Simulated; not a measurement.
TiBr2: eigenvalues along the path

```
CELL_PARAMETERS angstrom
3.62900 0.00000 0.00000
-1.81450 3.14281 0.00000
0.00000 0.00000 6.49200
ATOMIC_POSITIONS crystal
Ti 0.00000 0.00000 0.00000
Br 0.33333 0.66667 0.25000
Br 0.66667 0.33333 0.75000
```

Atom numbers follow the list: Ti1, Br2, Br3.

The cell is COD entry 1535971, as deposited and not checked against the literature; nothing was relaxed. Its inner coordinates are ideal values, not refined ones.

All numbers below come from DFT, PBE, all-electron LAPW, scalar-relativistic.

Sampling and basis: a Γ-centred 12×12×6 k mesh, Fermi–Dirac smearing of 0.05 eV, basis error target 0.5 meV/atom, no spin polarisation.

Path points, in fractions of the reciprocal vectors: Γ (0.000, 0.000, 0.000), M (0.500, 0.000, 0.000), K (0.333, 0.333, 0.000), A (0.000, 0.000, 0.500), L (0.500, 0.000, 0.500), H (0.333, 0.333, 0.500). Levels in eV from the Fermi level; bands 23 to 36, counted from the lowest band of the run. The gap is zero.

```
# k(1/Å) point b23 b24 b25 b26 b27 b28 b29 b30 b31 b32 b33 b34 b35 b36
0.000 Γ -17.48 -16.86 -7.12 -4.35 -4.35 -3.76 -3.20 -3.20 -0.21 -0.07 -0.07 1.32 1.32 2.11
0.071 - -17.47 -16.86 -7.10 -4.40 -4.36 -3.75 -3.28 -3.22 -0.21 -0.07 -0.06 1.31 1.32 2.17
0.143 - -17.44 -16.85 -7.06 -4.52 -4.36 -3.74 -3.49 -3.28 -0.20 -0.06 -0.01 1.28 1.33 2.37
0.214 - -17.40 -16.83 -6.99 -4.68 -4.37 -3.82 -3.73 -3.36 -0.22 -0.02 0.07 1.25 1.34 2.67
0.286 - -17.35 -16.81 -6.89 -4.87 -4.38 -4.18 -3.78 -3.47 -0.28 0.06 0.15 1.25 1.36 3.03
0.357 - -17.28 -16.78 -6.78 -5.08 -4.57 -4.40 -3.86 -3.59 -0.35 0.15 0.25 1.29 1.38 3.41
0.428 - -17.21 -16.75 -6.64 -5.30 -4.96 -4.42 -3.96 -3.72 -0.43 0.26 0.35 1.36 1.42 3.76
0.500 - -17.12 -16.72 -6.49 -5.54 -5.29 -4.44 -4.08 -3.84 -0.52 0.38 0.44 1.45 1.47 4.04
0.571 - -17.04 -16.70 -6.35 -5.80 -5.54 -4.46 -4.22 -3.95 -0.60 0.51 0.53 1.52 1.56 4.21
0.643 - -16.95 -16.67 -6.31 -5.97 -5.72 -4.48 -4.37 -4.05 -0.68 0.62 0.64 1.58 1.67 4.24
0.714 - -16.87 -16.65 -6.49 -5.95 -5.79 -4.52 -4.50 -4.14 -0.75 0.69 0.77 1.62 1.76 4.18
0.785 - -16.80 -16.63 -6.69 -6.02 -5.66 -4.67 -4.52 -4.21 -0.81 0.75 0.88 1.66 1.83 4.07
0.857 - -16.73 -16.63 -6.85 -6.10 -5.50 -4.82 -4.53 -4.26 -0.85 0.80 0.97 1.69 1.87 3.96
0.928 - -16.69 -16.63 -6.95 -6.15 -5.33 -4.97 -4.54 -4.29 -0.88 0.83 1.03 1.71 1.90 3.88
1.000 M -16.65 -16.65 -6.98 -6.17 -5.23 -5.07 -4.55 -4.30 -0.89 0.84 1.05 1.72 1.90 3.85
1.041 - -16.65 -16.65 -6.98 -6.16 -5.23 -5.07 -4.55 -4.32 -0.87 0.84 1.05 1.71 1.90 3.88
1.082 - -16.65 -16.65 -6.96 -6.16 -5.23 -5.07 -4.57 -4.38 -0.83 0.83 1.04 1.68 1.90 3.97
1.123 - -16.65 -16.64 -6.94 -6.15 -5.23 -5.06 -4.60 -4.48 -0.75 0.82 1.02 1.63 1.89 4.10
1.165 - -16.64 -16.64 -6.91 -6.13 -5.23 -5.05 -4.64 -4.60 -0.66 0.80 1.00 1.57 1.87 4.28
1.206 - -16.64 -16.63 -6.87 -6.11 -5.24 -5.05 -4.75 -4.69 -0.55 0.78 0.97 1.52 1.85 4.41
1.247 - -16.63 -16.62 -6.82 -6.09 -5.24 -5.04 -4.90 -4.75 -0.43 0.76 0.94 1.47 1.83 4.41
1.288 - -16.63 -16.61 -6.76 -6.07 -5.23 -5.08 -5.03 -4.81 -0.31 0.74 0.90 1.42 1.80 4.40
1.329 - -16.62 -16.60 -6.69 -6.05 -5.24 -5.23 -5.02 -4.88 -0.18 0.72 0.85 1.39 1.76 4.38
1.371 - -16.61 -16.60 -6.62 -6.02 -5.41 -5.23 -5.02 -4.94 -0.06 0.69 0.81 1.37 1.72 4.34
1.412 - -16.60 -16.59 -6.54 -6.00 -5.56 -5.22 -5.02 -5.00 0.07 0.66 0.75 1.36 1.68 4.30
1.453 - -16.60 -16.58 -6.46 -5.98 -5.71 -5.20 -5.05 -5.03 0.19 0.63 0.70 1.37 1.63 4.26
1.494 - -16.59 -16.58 -6.38 -5.97 -5.84 -5.19 -5.09 -5.04 0.31 0.60 0.64 1.39 1.58 4.23
1.536 - -16.59 -16.58 -6.32 -5.97 -5.93 -5.17 -5.10 -5.06 0.42 0.56 0.58 1.43 1.53 4.21
1.577 K -16.58 -16.58 -6.29 -5.97 -5.97 -5.17 -5.08 -5.08 0.52 0.52 0.52 1.47 1.47 4.20
1.659 - -16.60 -16.58 -6.36 -5.98 -5.84 -5.16 -5.16 -4.99 0.40 0.44 0.70 1.38 1.59 4.23
1.742 - -16.63 -16.58 -6.43 -6.00 -5.64 -5.28 -5.11 -4.86 0.28 0.35 0.84 1.30 1.72 4.33
1.824 - -16.68 -16.59 -6.44 -5.99 -5.44 -5.40 -5.02 -4.70 0.17 0.27 0.93 1.24 1.84 4.49
1.907 - -16.75 -16.60 -6.37 -5.95 -5.60 -5.19 -4.91 -4.53 0.07 0.19 0.96 1.20 1.92 4.72
1.989 - -16.83 -16.63 -6.24 -5.87 -5.77 -4.99 -4.76 -4.35 -0.02 0.12 0.95 1.17 1.93 4.98
2.071 - -16.93 -16.66 -6.18 -5.80 -5.75 -4.81 -4.59 -4.18 -0.09 0.06 0.87 1.16 1.87 4.84
2.154 - -17.03 -16.69 -6.32 -5.60 -5.57 -4.66 -4.40 -4.01 -0.14 0.01 0.74 1.18 1.76 4.53
2.236 - -17.13 -16.73 -6.50 -5.41 -5.23 -4.54 -4.20 -3.85 -0.17 -0.02 0.58 1.21 1.61 4.16
2.319 - -17.23 -16.76 -6.67 -5.20 -4.83 -4.46 -4.01 -3.70 -0.18 -0.04 0.42 1.24 1.46 3.74
2.401 - -17.31 -16.79 -6.82 -4.98 -4.45 -4.35 -3.86 -3.56 -0.18 -0.06 0.27 1.27 1.34 3.28
2.484 - -17.38 -16.82 -6.95 -4.76 -4.39 -3.96 -3.77 -3.42 -0.18 -0.07 0.13 1.28 1.30 2.84
2.566 - -17.43 -16.84 -7.04 -4.56 -4.37 -3.74 -3.58 -3.30 -0.19 -0.07 0.02 1.28 1.32 2.46
2.649 - -17.47 -16.86 -7.10 -4.41 -4.36 -3.75 -3.30 -3.23 -0.20 -0.07 -0.05 1.30 1.32 2.20
2.731 Γ -17.48 -16.86 -7.12 -4.35 -4.35 -3.76 -3.20 -3.20 -0.21 -0.07 -0.07 1.32 1.32 2.11
2.766 - -17.48 -16.86 -7.11 -4.35 -4.35 -3.77 -3.20 -3.20 -0.21 -0.08 -0.08 1.32 1.32 2.12
2.800 - -17.47 -16.87 -7.09 -4.35 -4.35 -3.82 -3.21 -3.21 -0.19 -0.08 -0.08 1.33 1.33 2.16
2.835 - -17.47 -16.88 -7.06 -4.35 -4.35 -3.90 -3.21 -3.21 -0.17 -0.08 -0.08 1.33 1.33 2.24
2.869 - -17.46 -16.89 -7.01 -4.35 -4.35 -3.99 -3.22 -3.22 -0.15 -0.08 -0.08 1.34 1.34 2.33
2.904 - -17.44 -16.90 -6.95 -4.34 -4.34 -4.11 -3.23 -3.23 -0.12 -0.08 -0.08 1.35 1.35 2.45
2.938 - -17.43 -16.92 -6.88 -4.33 -4.33 -4.25 -3.24 -3.24 -0.10 -0.08 -0.08 1.37 1.37 2.59
2.973 - -17.41 -16.94 -6.80 -4.39 -4.33 -4.33 -3.25 -3.25 -0.08 -0.08 -0.08 1.38 1.38 2.75
3.008 - -17.40 -16.96 -6.71 -4.55 -4.32 -4.32 -3.26 -3.26 -0.08 -0.08 -0.06 1.39 1.39 2.92
3.042 - -17.38 -16.98 -6.61 -4.70 -4.32 -4.32 -3.27 -3.27 -0.08 -0.08 -0.04 1.40 1.40 3.09
3.077 - -17.36 -17.00 -6.52 -4.84 -4.31 -4.31 -3.28 -3.28 -0.08 -0.08 -0.02 1.41 1.41 3.25
3.111 - -17.34 -17.02 -6.42 -4.98 -4.31 -4.31 -3.28 -3.28 -0.08 -0.08 -0.01 1.42 1.42 3.41
3.146 - -17.33 -17.04 -6.34 -5.09 -4.30 -4.30 -3.29 -3.29 -0.08 -0.08 -0.01 1.43 1.43 3.54
3.180 - -17.32 -17.05 -6.27 -5.17 -4.30 -4.30 -3.29 -3.29 -0.08 -0.08 0.00 1.43 1.43 3.65
3.215 A -17.32 -17.05 -6.25 -5.20 -4.30 -4.30 -3.29 -3.29 -0.08 -0.08 0.00 1.43 1.43 3.71
3.286 - -17.31 -17.05 -6.24 -5.22 -4.30 -4.30 -3.36 -3.31 -0.09 -0.07 0.02 1.39 1.43 3.77
3.358 - -17.28 -17.04 -6.22 -5.29 -4.31 -4.30 -3.54 -3.36 -0.11 -0.02 0.09 1.29 1.42 3.90
3.429 - -17.25 -17.01 -6.18 -5.39 -4.32 -4.31 -3.81 -3.44 -0.16 0.06 0.19 1.18 1.41 4.08
3.501 - -17.20 -16.99 -6.13 -5.51 -4.34 -4.33 -4.12 -3.54 -0.23 0.16 0.29 1.09 1.41 4.28
3.572 - -17.14 -16.95 -6.08 -5.65 -4.44 -4.37 -4.36 -3.64 -0.32 0.26 0.38 1.06 1.41 4.43
3.643 - -17.07 -16.91 -6.06 -5.81 -4.73 -4.41 -4.40 -3.74 -0.42 0.36 0.46 1.09 1.41 4.47
3.715 - -16.99 -16.87 -6.09 -5.96 -4.94 -4.46 -4.44 -3.83 -0.52 0.46 0.53 1.18 1.43 4.40
3.786 - -16.92 -16.82 -6.21 -6.10 -5.05 -4.51 -4.49 -3.91 -0.62 0.55 0.60 1.31 1.45 4.25
3.858 - -16.86 -16.77 -6.40 -6.22 -5.09 -4.55 -4.54 -3.98 -0.71 0.63 0.68 1.47 1.47 4.04
3.929 - -16.80 -16.72 -6.59 -6.33 -5.09 -4.59 -4.57 -4.03 -0.79 0.71 0.77 1.49 1.64 3.82
4.000 - -16.76 -16.67 -6.77 -6.42 -5.09 -4.63 -4.57 -4.07 -0.86 0.76 0.87 1.52 1.80 3.59
4.072 - -16.73 -16.63 -6.90 -6.49 -5.10 -4.67 -4.55 -4.09 -0.90 0.81 0.95 1.53 1.95 3.38
4.143 - -16.71 -16.60 -6.99 -6.53 -5.11 -4.69 -4.53 -4.11 -0.93 0.83 1.01 1.54 2.06 3.24
4.215 L -16.71 -16.59 -7.01 -6.55 -5.11 -4.69 -4.52 -4.11 -0.95 0.84 1.04 1.55 2.10 3.18
4.256 - -16.71 -16.59 -7.01 -6.55 -5.11 -4.70 -4.53 -4.13 -0.93 0.84 1.03 1.54 2.10 3.20
4.297 - -16.70 -16.59 -6.99 -6.54 -5.11 -4.73 -4.53 -4.19 -0.89 0.83 1.02 1.53 2.11 3.25
4.338 - -16.70 -16.59 -6.97 -6.52 -5.11 -4.77 -4.55 -4.28 -0.83 0.81 1.01 1.52 2.11 3.34
4.379 - -16.69 -16.59 -6.93 -6.50 -5.11 -4.82 -4.56 -4.39 -0.75 0.79 0.98 1.50 2.12 3.46
4.421 - -16.68 -16.59 -6.89 -6.47 -5.11 -4.89 -4.58 -4.52 -0.66 0.77 0.95 1.49 2.12 3.59
4.462 - -16.67 -16.58 -6.83 -6.44 -5.14 -4.97 -4.64 -4.61 -0.55 0.74 0.92 1.48 2.11 3.75
4.503 - -16.66 -16.58 -6.77 -6.41 -5.19 -5.05 -4.74 -4.63 -0.44 0.70 0.88 1.49 2.10 3.91
4.544 - -16.64 -16.58 -6.70 -6.37 -5.28 -5.14 -4.80 -4.66 -0.32 0.66 0.83 1.51 2.08 4.08
4.586 - -16.63 -16.58 -6.62 -6.33 -5.41 -5.23 -4.82 -4.68 -0.20 0.62 0.78 1.55 2.06 4.25
4.627 - -16.62 -16.58 -6.53 -6.29 -5.56 -5.31 -4.82 -4.71 -0.08 0.57 0.72 1.59 2.02 4.43
4.668 - -16.60 -16.58 -6.44 -6.25 -5.70 -5.39 -4.81 -4.73 0.04 0.51 0.67 1.64 1.98 4.59
4.709 - -16.59 -16.58 -6.34 -6.21 -5.84 -5.45 -4.80 -4.75 0.16 0.46 0.61 1.70 1.93 4.75
4.750 - -16.59 -16.58 -6.24 -6.19 -5.97 -5.49 -4.79 -4.77 0.27 0.41 0.56 1.77 1.88 4.88
4.792 H -16.58 -16.58 -6.18 -6.18 -6.04 -5.50 -4.78 -4.78 0.35 0.35 0.53 1.83 1.83 4.96
4.874 - -16.59 -16.58 -6.32 -6.20 -5.86 -5.45 -4.79 -4.76 0.25 0.33 0.66 1.71 1.92 4.80
4.957 - -16.61 -16.59 -6.45 -6.25 -5.63 -5.32 -4.78 -4.77 0.15 0.23 0.82 1.59 1.97 4.63
5.039 - -16.64 -16.63 -6.50 -6.28 -5.39 -5.15 -4.80 -4.75 0.06 0.14 0.93 1.49 1.94 4.52
5.121 - -16.68 -16.68 -6.48 -6.28 -5.17 -4.95 -4.84 -4.70 -0.02 0.08 0.97 1.42 1.84 4.48
5.204 - -16.74 -16.72 -6.40 -6.24 -5.02 -4.83 -4.74 -4.63 -0.07 0.02 0.95 1.36 1.69 4.48
5.286 - -16.82 -16.77 -6.27 -6.16 -5.01 -4.71 -4.57 -4.51 -0.11 -0.01 0.91 1.32 1.52 4.53
5.369 - -16.91 -16.82 -6.14 -6.05 -4.99 -4.56 -4.49 -4.30 -0.12 -0.03 0.83 1.30 1.35 4.58
5.451 - -17.00 -16.87 -6.06 -5.91 -4.88 -4.44 -4.42 -4.08 -0.11 -0.05 0.72 1.20 1.30 4.61
5.534 - -17.08 -16.92 -6.05 -5.75 -4.67 -4.37 -4.35 -3.87 -0.10 -0.05 0.59 1.11 1.33 4.56
5.616 - -17.16 -16.97 -6.10 -5.59 -4.44 -4.33 -4.20 -3.67 -0.08 -0.05 0.44 1.09 1.36 4.41
5.699 - -17.23 -17.00 -6.15 -5.44 -4.35 -4.31 -3.92 -3.51 -0.08 -0.05 0.28 1.15 1.39 4.18
5.781 - -17.27 -17.03 -6.21 -5.31 -4.32 -4.30 -3.61 -3.39 -0.08 -0.05 0.13 1.26 1.42 3.95
5.863 - -17.30 -17.05 -6.24 -5.23 -4.30 -4.30 -3.38 -3.32 -0.08 -0.07 0.03 1.38 1.43 3.79
5.946 A -17.32 -17.05 -6.25 -5.20 -4.30 -4.30 -3.29 -3.29 -0.08 -0.08 0.00 1.43 1.43 3.71
```

The run behind this (3 atoms in its input) took 71 s on one thread of Arm Neoverse V2, with a peak memory of 0.74 GiB. Launch command: `dft run input.yaml --threads 1 --pin off --max-ram 4096MiB --backend cpu --events-out ev --progress --plain --runs-dir out`. The host was shared, and the program was a development build.
